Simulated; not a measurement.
# W: one cell under several functionals

Aim: hold the geometry of W and change the functional (LDA, PBEsol, r²SCAN), with LAPW and PAW, to see how pressure and electronic structure move. Some runs scale the volume too.

The COD cell was measured well above room temperature, so it is larger than a cold one.

Program: an electronic-structure code. Level of theory: DFT, scalar-relativistic, functionals as named in each step. These are calculated values, not measurements.

### 1 Starting point

Symmetry: Im-3m, No. 229, cubic system. Conventional cell: a = 3.195 Å, b = 3.195 Å, c = 3.195 Å, α = 90.00°, β = 90.00°, γ = 90.00°. Around W (site symmetry m-3m) lie 8 W at 2.77 Å.

Coordinates:

```xyz
1
Lattice="-1.5973 1.5973 1.5973 1.5973 -1.5973 1.5973 1.5973 1.5973 -1.5973" Properties=species:S:1:pos:R:3 pbc="T T T"
W     0.0000    0.0000    0.0000
```

### 2 LDA, LAPW

Contents of input.yaml:

```yaml
crystal:
  lattice:
    - [-1.5973, 1.5973, 1.5973]
    - [1.5973, -1.5973, 1.5973]
    - [1.5973, 1.5973, -1.5973]
  atoms:
    - { symbol: W, position: [0.0, 0.0, 0.0] }
kpoints:
  mp_grid: { grid: [14, 14, 14] }
  band_path:
    path:
      - [0.0, 0.0, 0.0]
      - [0.5, -0.5, 0.5]
      - [0.0, 0.0, 0.5]
      - [0.0, 0.0, 0.0]
      - [0.25, 0.25, 0.25]
      - [0.5, -0.5, 0.5]
      - [0.25, 0.25, 0.25]
      - [0.0, 0.0, 0.5]
    npoints: 5
scf:
  occupations: { method: fermi_dirac, width: 0.03 }
hamiltonian:
  xc: lda
  pseudopotentials: { kind: all_electron, lapw: { basis_error: 0.001 } }
output:
  forces: true
  stress: true
  eigenvalues: true
```

Started as:

```console
dft run input.yaml --threads 1 --pin off --max-ram 2048MiB --backend cpu --events-out ev --progress --plain --runs-dir out
```

Standard output, cut to the lines that bear on the results:

```text
LAPW: plane waves up to 8.558 Å⁻¹, error target 1.0e-3 eV per atom; small_component_spin mean_spin; W in spheres of 1.383 Å, 44 of its electrons in bands, Dirac shells []
[...]
Pseudopotentials: kind: all_electron
Pseudopotential: W, LAPW, valence charge 44, Koelling and Harmon's equation, gaussian nucleus
Functional definition: SPW92
[...]
Crystal: 1 atoms, lattice volume = 16.301 Å³
Basis set: ecut = 279.0090541775995 eV, 177 PW (Γ), exchange–correlation at level 2
Bands: 27, of which v1, the nominal top of the filled ones, is band 22 counted from 1 (21 counted from 0)
Symmetry: 48 space group operations
Space group: Im-3m (ITA 229), of the structure as read, at distance tolerance 2.5e-5 Å
k-points: 104 of 2744
[...]
SCF iter   1: F=—  HF=-438947.601829 eV  |F-HF|=—  |Δ(HF+E_count)|=         —  Δρ=3.45e-2  dr2=1.01e-1  ethr=2.29e-4  ⟨swp⟩=2.9  Hψ=17300  notcnv=0
[...]
the basis was enlarged: its passes take 861.8 KiB over the memory plan, 1 of 1 planned eigensolver slots
[...]
SCF iter   8: F=-438947.365996 eV  HF=-438947.365996 eV  |F-HF|=4.31e-9  |Δ(HF+E_count)|=   8.57e-8  Δρ=1.22e-5  dr2=1.15e-8  ethr=2.10e-9  ⟨swp⟩=2.0  Hψ=8230  notcnv=0
[...]
NSCF: frozen V_eff on 36 k-points
SCF converged after 8 iterations
Free energy (F): -438947.365996 eV
[...]
E sigma→0 (E₀):  -438947.364487 eV
Entropy (-TS):   -0.003018 eV (-3.018 meV/atom)
Fermi energy:    28.015438 eV
[...]
--- Forces (eV/Å), atoms counted from 1 ---
  atom   1  W      0.00000000    -0.00000000    -0.00000000
[...]
--- Stress (GPa, compression-positive) ---
      -16.342071      -0.000000       0.000000
       -0.000000     -16.342071       0.000000
        0.000000       0.000000     -16.342071
  P = ⅓ Tr σ = -16.3421 GPa (-163.421 kbar)
--- Band table (eV; the first three rows and the last of 104) ---
[...]
```

It took 15 s on 1 thread of Arm Neoverse V1, shared host; peak memory 0.33 GiB.

Result: pressure -16.34 GPa; no gap.

### 3 LDA, PAW

Changes to input.yaml since step 2:

```diff
@@ -24,3 +24,3 @@
   xc: lda
-  pseudopotentials: { kind: all_electron, lapw: { basis_error: 0.001 } }
+  pseudopotentials: { kind: paw }
 output:
@@ -29 +29,2 @@
   eigenvalues: true
+  efg: { contact_densities: true }
```

Started as:

```console
dft run input.yaml --threads 1 --pin off --max-ram 2048MiB --backend cpu --events-out ev --progress --plain --runs-dir out
```

Standard output, cut to the lines that bear on the results:

```text
W: output.efg is read without spin–orbit coupling, which moves field gradients at and beside such atoms by some per cent and up to a factor of two; PAW files take it under magnetization.noncollinear and magnetization.spin_orbit
[...]
Pseudopotentials: kind: paw
Pseudopotential: W, paw, valence charge 14, recommended cutoff 420 eV (normal)
[... 1 set-up line as earlier in the session ...]
[...]
Crystal: 1 atoms, lattice volume = 16.301 Å³
Basis set: ecut = 420 eV, 321 PW (Γ)
Bands: 11, of which v1, the nominal top of the filled ones, is band 7 counted from 1 (6 counted from 0)
[... 2 set-up lines as earlier in the session ...]
k-points: 104 of 2744
[...]
SCF iter   1: F=—  HF=-10129.790358 eV  |F-HF|=—  |Δ(HF+E_count)|=         —  Δρ=4.64e-3  dr2=2.17e-3  ethr=1.77e-3  ⟨swp⟩=5.3  Hψ=6208  notcnv=0
[...]
NSCF: frozen V_eff on 36 k-points
SCF converged after 6 iterations
Free energy (F): -10129.789573 eV
[...]
E sigma→0 (E₀):  -10129.788066 eV
Entropy (-TS):   -0.003015 eV (-3.015 meV/atom)
Fermi energy:    21.659040 eV
[...]
--- Forces (eV/Å), atoms counted from 1 ---
  atom   1  W      0.00000000     0.00000000     0.00000000
[...]
--- Stress (GPa, compression-positive) ---
      -16.420250      -0.000000       0.000000
       -0.000000     -16.420250       0.000000
        0.000000       0.000000     -16.420250
  P = ⅓ Tr σ = -16.4202 GPa (-164.202 kbar)
--- PAW observables at the nuclei: V_zz in 10²¹ V/m², potentials from the cell's mean, atoms counted from 1 ---
  atom   1  W  V_zz =    -0.000000   η = 0.0000   by run symmetry: forbidden
            electrostatic potential = -14820.663137 V   contact ρ = 8788754.885873 e/Å³
--- Band table (eV; the first three rows and the last of 104) ---
  k-point 0: bands = ["-52.5913", "-16.2105", "-16.2105", "-16.2105", "12.1256", "20.3350", "20.3350", "20.3350", "23.6655", "23.6655", "36.1069"]
[...]
```

It took 2.8 s on 1 thread of Arm Neoverse V1, shared host; peak memory 0.33 GiB.

Read from it: pressure -16.42 GPa; no gap.

### 4 LDA, LAPW, volume × 0.96

Contents of input.yaml:

```yaml
crystal:
  lattice:
    - [-1.5757122185, 1.5757122185, 1.5757122185]
    - [1.5757122185, -1.5757122185, 1.5757122185]
    - [1.5757122185, 1.5757122185, -1.5757122185]
  atoms:
    - { symbol: W, position: [0.0, 0.0, 0.0] }
kpoints:
  mp_grid: { grid: [14, 14, 14] }
scf:
  occupations: { method: fermi_dirac, width: 0.03 }
hamiltonian:
  xc: lda
  pseudopotentials: { kind: all_electron, lapw: { basis_error: 0.001 } }
output:
  forces: true
  stress: true
  eigenvalues: true
```

Started as:

```console
dft run input.yaml --threads 1 --pin off --max-ram 2048MiB --backend cpu --events-out ev --progress --plain --runs-dir out
```

Standard output, cut to the lines that bear on the results:

```text
LAPW: plane waves up to 8.713 Å⁻¹, error target 1.0e-3 eV per atom; small_component_spin mean_spin; W in spheres of 1.365 Å, 44 of its electrons in bands, Dirac shells []
[...]
[... 3 set-up lines as earlier in the session ...]
[...]
Crystal: 1 atoms, lattice volume = 15.649 Å³
Basis set: ecut = 289.26408066694717 eV, 177 PW (Γ), exchange–correlation at level 2
Bands: 27, of which v1, the nominal top of the filled ones, is band 22 counted from 1 (21 counted from 0)
[... 2 set-up lines as earlier in the session ...]
k-points: 104 of 2744
[...]
SCF iter   1: F=—  HF=-438947.631669 eV  |F-HF|=—  |Δ(HF+E_count)|=         —  Δρ=3.51e-2  dr2=9.77e-2  ethr=2.21e-4  ⟨swp⟩=2.9  Hψ=17331  notcnv=0
[...]
the basis was enlarged: its passes take 861.8 KiB over the memory plan, 1 of 1 planned eigensolver slots
[...]
SCF iter   8: F=-438947.409970 eV  HF=-438947.409970 eV  |F-HF|=4.54e-9  |Δ(HF+E_count)|=   5.08e-8  Δρ=1.21e-5  dr2=1.04e-8  ethr=1.84e-9  ⟨swp⟩=2.0  Hψ=8230  notcnv=0
[...]
SCF converged after 8 iterations
Free energy (F): -438947.409970 eV
[...]
E sigma→0 (E₀):  -438947.408255 eV
Entropy (-TS):   -0.003431 eV (-3.431 meV/atom)
Fermi energy:    29.347621 eV
[...]
--- Forces (eV/Å), atoms counted from 1 ---
  atom   1  W     -0.00000000     0.00000000    -0.00000000
[...]
--- Stress (GPa, compression-positive) ---
       -4.869735       0.000000      -0.000000
        0.000000      -4.869735       0.000000
       -0.000000       0.000000      -4.869735
  P = ⅓ Tr σ = -4.8697 GPa (-48.697 kbar)
--- Band table (eV; the first three rows and the last of 104) ---
[... band rows left out ...]
[...]
```

Wall time 14 s (1 thread of Arm Neoverse V1, shared host); peak memory 0.33 GiB.

In short: pressure -4.87 GPa; no gap.

### 5 LDA, PAW, volume × 0.96

Changes to input.yaml since step 4:

```diff
@@ -13,3 +13,3 @@
   xc: lda
-  pseudopotentials: { kind: all_electron, lapw: { basis_error: 0.001 } }
+  pseudopotentials: { kind: paw }
 output:
@@ -18 +18,2 @@
   eigenvalues: true
+  efg: { contact_densities: true }
```

Started as:

```console
dft run input.yaml --threads 1 --pin off --max-ram 2048MiB --backend cpu --events-out ev --progress --plain --runs-dir out
```

Standard output, cut to the lines that bear on the results:

```text
W: output.efg is read without spin–orbit coupling, which moves field gradients at and beside such atoms by some per cent and up to a factor of two; PAW files take it under magnetization.noncollinear and magnetization.spin_orbit
[...]
[... 3 set-up lines as earlier in the session ...]
[...]
Crystal: 1 atoms, lattice volume = 15.649 Å³
Basis set: ecut = 420 eV, 321 PW (Γ)
Bands: 11, of which v1, the nominal top of the filled ones, is band 7 counted from 1 (6 counted from 0)
[... 2 set-up lines as earlier in the session ...]
k-points: 104 of 2744
[...]
SCF iter   1: F=—  HF=-10129.834769 eV  |F-HF|=—  |Δ(HF+E_count)|=         —  Δρ=4.94e-3  dr2=2.56e-3  ethr=1.77e-3  ⟨swp⟩=5.4  Hψ=6236  notcnv=0
[...]
SCF converged after 6 iterations
Free energy (F): -10129.833756 eV
[...]
E sigma→0 (E₀):  -10129.832041 eV
Entropy (-TS):   -0.003429 eV (-3.429 meV/atom)
Fermi energy:    22.727583 eV
[...]
--- Forces (eV/Å), atoms counted from 1 ---
  atom   1  W     -0.00000000    -0.00000000    -0.00000000
[...]
--- Stress (GPa, compression-positive) ---
       -4.898603       0.000000       0.000000
       -0.000000      -4.898603      -0.000000
        0.000000       0.000000      -4.898603
  P = ⅓ Tr σ = -4.8986 GPa (-48.986 kbar)
--- PAW observables at the nuclei: V_zz in 10²¹ V/m², potentials from the cell's mean, atoms counted from 1 ---
  atom   1  W  V_zz =    -0.000000   η = 0.0000   by run symmetry: forbidden
            electrostatic potential = -14822.153540 V   contact ρ = 8788766.577241 e/Å³
--- Band table (eV; the first three rows and the last of 104) ---
  k-point 0: bands = ["-51.4953", "-15.0554", "-15.0554", "-15.0554", "12.9345", "21.3061", "21.3061", "21.3061", "24.8020", "24.8020", "37.2342"]
[...]
```

Wall time 2.4 s (1 thread of Arm Neoverse V1, shared host); peak memory 0.32 GiB.

This run gives: pressure -4.90 GPa; no gap.

### 6 PBEsol, LAPW

Contents of input.yaml:

```yaml
crystal:
  lattice:
    - [-1.5973, 1.5973, 1.5973]
    - [1.5973, -1.5973, 1.5973]
    - [1.5973, 1.5973, -1.5973]
  atoms:
    - { symbol: W, position: [0.0, 0.0, 0.0] }
kpoints:
  mp_grid: { grid: [14, 14, 14] }
  band_path:
    path:
      - [0.0, 0.0, 0.0]
      - [0.5, -0.5, 0.5]
      - [0.0, 0.0, 0.5]
      - [0.0, 0.0, 0.0]
      - [0.25, 0.25, 0.25]
      - [0.5, -0.5, 0.5]
      - [0.25, 0.25, 0.25]
      - [0.0, 0.0, 0.5]
    npoints: 5
scf:
  occupations: { method: fermi_dirac, width: 0.03 }
hamiltonian:
  xc: pbesol
  pseudopotentials: { kind: all_electron, lapw: { basis_error: 0.001 } }
output:
  forces: true
  stress: true
  eigenvalues: true
```

Started as:

```console
dft run input.yaml --threads 1 --pin off --max-ram 2048MiB --backend cpu --events-out ev --progress --plain --runs-dir out
```

Standard output, cut to the lines that bear on the results:

```text
LAPW: plane waves up to 8.558 Å⁻¹, error target 1.0e-3 eV per atom; small_component_spin mean_spin; W in spheres of 1.383 Å, 44 of its electrons in bands, Dirac shells []
[...]
[... 2 set-up lines as earlier in the session ...]
Functional definition: PBEsol
[...]
Crystal: 1 atoms, lattice volume = 16.301 Å³
Basis set: ecut = 279.02151730854325 eV, 177 PW (Γ), exchange–correlation at level 2
Bands: 27, of which v1, the nominal top of the filled ones, is band 22 counted from 1 (21 counted from 0)
[... 2 set-up lines as earlier in the session ...]
k-points: 104 of 2744
[...]
SCF iter   1: F=—  HF=-439074.191704 eV  |F-HF|=—  |Δ(HF+E_count)|=         —  Δρ=3.56e-2  dr2=1.10e-1  ethr=2.48e-4  ⟨swp⟩=2.9  Hψ=17275  notcnv=0
[...]
the basis was enlarged: its passes take 868.3 KiB over the memory plan, 1 of 1 planned eigensolver slots
[...]
SCF iter   8: F=-439073.957088 eV  HF=-439073.957088 eV  |F-HF|=3.78e-9  |Δ(HF+E_count)|=   1.59e-8  Δρ=1.08e-5  dr2=8.39e-9  ethr=1.54e-9  ⟨swp⟩=2.0  Hψ=8229  notcnv=0
[...]
NSCF: frozen V_eff on 36 k-points
SCF converged after 8 iterations
Free energy (F): -439073.957088 eV
[...]
E sigma→0 (E₀):  -439073.956013 eV
Entropy (-TS):   -0.002150 eV (-2.150 meV/atom)
Fermi energy:    28.186487 eV
[...]
--- Forces (eV/Å), atoms counted from 1 ---
  atom   1  W     -0.00000000    -0.00000000     0.00000000
[...]
--- Stress (GPa, compression-positive) ---
      -10.849049       0.000000      -0.000000
        0.000000     -10.849049      -0.000000
       -0.000000      -0.000000     -10.849049
  P = ⅓ Tr σ = -10.8490 GPa (-108.490 kbar)
--- Band table (eV; the first three rows and the last of 104) ---
[...]
```

Wall time 16 s (1 thread of Arm Neoverse V1, shared host); peak memory 0.33 GiB.

This run gives: pressure -10.85 GPa; no gap.

### 7 PBEsol, PAW

Changes to input.yaml since step 6:

```diff
@@ -24,3 +24,3 @@
   xc: pbesol
-  pseudopotentials: { kind: all_electron, lapw: { basis_error: 0.001 } }
+  pseudopotentials: { kind: paw }
 output:
@@ -29 +29,2 @@
   eigenvalues: true
+  efg: { contact_densities: true }
```

Started as:

```console
dft run input.yaml --threads 1 --pin off --max-ram 2048MiB --backend cpu --events-out ev --progress --plain --runs-dir out
```

Standard output, cut to the lines that bear on the results:

```text
W: output.efg is read without spin–orbit coupling, which moves field gradients at and beside such atoms by some per cent and up to a factor of two; PAW files take it under magnetization.noncollinear and magnetization.spin_orbit
[...]
[... 3 set-up lines as earlier in the session ...]
[...]
Crystal: 1 atoms, lattice volume = 16.301 Å³
Basis set: ecut = 420 eV, 321 PW (Γ), exchange–correlation on 40×40×40 points (8 copies of the dense FFT grid, shifted against one another)
Bands: 11, of which v1, the nominal top of the filled ones, is band 7 counted from 1 (6 counted from 0)
[... 2 set-up lines as earlier in the session ...]
k-points: 104 of 2744
[...]
NSCF: frozen V_eff on 36 k-points
SCF converged after 6 iterations
Free energy (F): -10256.537034 eV
[...]
E sigma→0 (E₀):  -10256.535956 eV
Entropy (-TS):   -0.002156 eV (-2.156 meV/atom)
Fermi energy:    21.829929 eV
[...]
--- Forces (eV/Å), atoms counted from 1 ---
  atom   1  W     -0.00000000    -0.00000000     0.00000000
[...]
--- Stress (GPa, compression-positive) ---
      -10.946619      -0.000000      -0.000000
       -0.000000     -10.946619       0.000000
       -0.000000       0.000000     -10.946619
  P = ⅓ Tr σ = -10.9466 GPa (-109.466 kbar)
--- PAW observables at the nuclei: V_zz in 10²¹ V/m², potentials from the cell's mean, atoms counted from 1 ---
  atom   1  W  V_zz =    -0.000000   η = 0.0000   by run symmetry: forbidden
            electrostatic potential = -14820.505135 V   contact ρ = 8810969.426258 e/Å³
--- Band table (eV; the first three rows and the last of 104) ---
  k-point 0: bands = ["-52.3950", "-16.0235", "-16.0235", "-16.0235", "12.2578", "20.5368", "20.5368", "20.5368", "23.8940", "23.8940", "36.2029"]
[...]
```

Wall time 3 s (1 thread of Arm Neoverse V1, shared host); peak memory 0.34 GiB.

In short: pressure -10.95 GPa; no gap.

### 8 r²SCAN, LAPW

Changes to input.yaml since step 7:

```diff
@@ -23,4 +23,4 @@
 hamiltonian:
-  xc: pbesol
-  pseudopotentials: { kind: paw }
+  xc: r2scan
+  pseudopotentials: { kind: all_electron, lapw: { basis_error: 0.001 } }
 output:
@@ -29,2 +29 @@
   eigenvalues: true
-  efg: { contact_densities: true }
```

Started as:

```console
dft run input.yaml --threads 1 --pin off --max-ram 2048MiB --backend cpu --events-out ev --progress --plain --runs-dir out
```

Standard output, cut to the lines that bear on the results:

```text
LAPW: plane waves up to 8.557 Å⁻¹, error target 1.0e-3 eV per atom; small_component_spin mean_spin; W in spheres of 1.383 Å, 44 of its electrons in bands, Dirac shells []
[...]
[... 2 set-up lines as earlier in the session ...]
Functional definition: r2SCAN
[...]
Crystal: 1 atoms, lattice volume = 16.301 Å³
Basis set: ecut = 279.00586662672987 eV, 177 PW (Γ), exchange–correlation at level 3
Bands: 27, of which v1, the nominal top of the filled ones, is band 22 counted from 1 (21 counted from 0)
[... 2 set-up lines as earlier in the session ...]
k-points: 104 of 2744
[...]
SCF iter   1: F=—  HF=-439250.921997 eV  |F-HF|=—  |Δ(HF+E_count)|=         —  Δρ=3.39e-2  dr2=9.96e-2  dr2_τ=1.02e0  ethr=2.26e-4  ⟨swp⟩=3.0  Hψ=17339  notcnv=0
[...]
the basis was enlarged: its passes take 3.1 MiB over the memory plan, 1 of 1 planned eigensolver slots
[...]
SCF iter   9: F=-439250.897470 eV  HF=-439250.897470 eV  |F-HF|=8.73e-10  |Δ(HF+E_count)|=   3.16e-8  Δρ=5.92e-6  dr2=3.19e-9  dr2_τ=9.55e-9  ethr=1.11e-10  ⟨swp⟩=3.0  Hψ=8416  notcnv=0
[...]
NSCF: frozen V_eff on 36 k-points
SCF converged after 9 iterations
Free energy (F): -439250.897470 eV
[...]
E sigma→0 (E₀):  -439250.896551 eV
Entropy (-TS):   -0.001839 eV (-1.839 meV/atom)
Fermi energy:    28.199164 eV
[...]
--- Forces (eV/Å), atoms counted from 1 ---
  atom   1  W     -0.00000000     0.00000000     0.00000000
[...]
--- Stress (GPa, compression-positive) ---
       -7.027250      -0.000000      -0.000000
       -0.000000      -7.027250      -0.000000
       -0.000000      -0.000000      -7.027250
  P = ⅓ Tr σ = -7.0273 GPa (-70.273 kbar)
--- Band table (eV; the first three rows and the last of 104) ---
[...]
```

It took 19 s on 1 thread of Arm Neoverse V1, shared host; peak memory 0.38 GiB.

Read from it: pressure -7.03 GPa; no gap.

### 9 r²SCAN, PAW

Changes to input.yaml since step 8:

```diff
@@ -24,3 +24,3 @@
   xc: r2scan
-  pseudopotentials: { kind: all_electron, lapw: { basis_error: 0.001 } }
+  pseudopotentials: { kind: paw }
 output:
@@ -29 +29,2 @@
   eigenvalues: true
+  efg: { contact_densities: true }
```

Started as:

```console
dft run input.yaml --threads 1 --pin off --max-ram 2048MiB --backend cpu --events-out ev --progress --plain --runs-dir out
```

Standard output, cut to the lines that bear on the results:

```text
W: output.efg is read without spin–orbit coupling, which moves field gradients at and beside such atoms by some per cent and up to a factor of two; PAW files take it under magnetization.noncollinear and magnetization.spin_orbit
[...]
[... 1 set-up line as earlier in the session ...]
Pseudopotential: W, paw, valence charge 14, recommended cutoff 500 eV (meta_gga)
[... 1 set-up line as earlier in the session ...]
[...]
Crystal: 1 atoms, lattice volume = 16.301 Å³
Basis set: ecut = 500 eV, 381 PW (Γ), exchange–correlation on 96×96×96 points (64 copies of the dense FFT grid, shifted against one another)
Bands: 11, of which v1, the nominal top of the filled ones, is band 7 counted from 1 (6 counted from 0)
[... 2 set-up lines as earlier in the session ...]
k-points: 104 of 2744
[...]
NSCF: frozen V_eff on 36 k-points
SCF converged after 6 iterations
Free energy (F): -10397.284237 eV
[...]
E sigma→0 (E₀):  -10397.283316 eV
Entropy (-TS):   -0.001840 eV (-1.840 meV/atom)
Fermi energy:    21.850108 eV
[...]
--- Forces (eV/Å), atoms counted from 1 ---
  atom   1  W      0.00000000    -0.00000000     0.00000000
[...]
--- Stress (GPa, compression-positive) ---
       -7.105105      -0.000000      -0.000000
        0.000000      -7.105105      -0.000000
        0.000000       0.000000      -7.105105
  P = ⅓ Tr σ = -7.1051 GPa (-71.051 kbar)
--- PAW observables at the nuclei: V_zz in 10²¹ V/m², potentials from the cell's mean, atoms counted from 1 ---
  atom   1  W  V_zz =    -0.000000   η = 0.0000   by run symmetry: forbidden
            electrostatic potential = -14820.545060 V   contact ρ = 8818053.993422 e/Å³
--- Band table (eV; the first three rows and the last of 104) ---
  k-point 0: bands = ["-54.3262", "-17.2721", "-17.2721", "-17.2721", "11.8012", "20.5095", "20.5095", "20.5095", "24.2353", "24.2353", "36.8570"]
[...]
```

It took 5.5 s on 1 thread of Arm Neoverse V1, shared host; peak memory 0.4 GiB.

Result: pressure -7.11 GPa; no gap.

### 10 Functionals side by side

```
                     run  pressure (GPa)  SCF cycles, all passes
               LDA, LAPW          -16.34                       8
                LDA, PAW          -16.42                       6
LDA, LAPW, volume × 0.96           -4.87                       8
 LDA, PAW, volume × 0.96           -4.90                       6
            PBEsol, LAPW          -10.85                       8
             PBEsol, PAW          -10.95                       6
            r²SCAN, LAPW           -7.03                       9
             r²SCAN, PAW           -7.11                       6
```

### 11 Results

| quantity | value |
| --- | --- |
| pressure, LDA (LAPW) | -16.34 GPa |
| pressure, PBEsol (LAPW) | -10.85 GPa |
| pressure, r²SCAN (LAPW) | -7.03 GPa |
| pressure, LDA, LAPW, volume × 0.96 | -4.87 GPa |

LAPW pressures run LDA (-16.3 GPa) < PBEsol (-10.8 GPa) < r²SCAN (-7.0 GPa); a lower pressure means a smaller equilibrium volume. A straight line through the two LDA volumes puts zero pressure near 15.37 Å³/atom. Over the pairs set side by side here (LDA, LDA, PBEsol, r²SCAN), PAW stays within 0.10 GPa of LAPW. Spin-orbit coupling is left out, though the cell holds W; in elements this heavy it can shift bands and gaps by tenths of an eV.
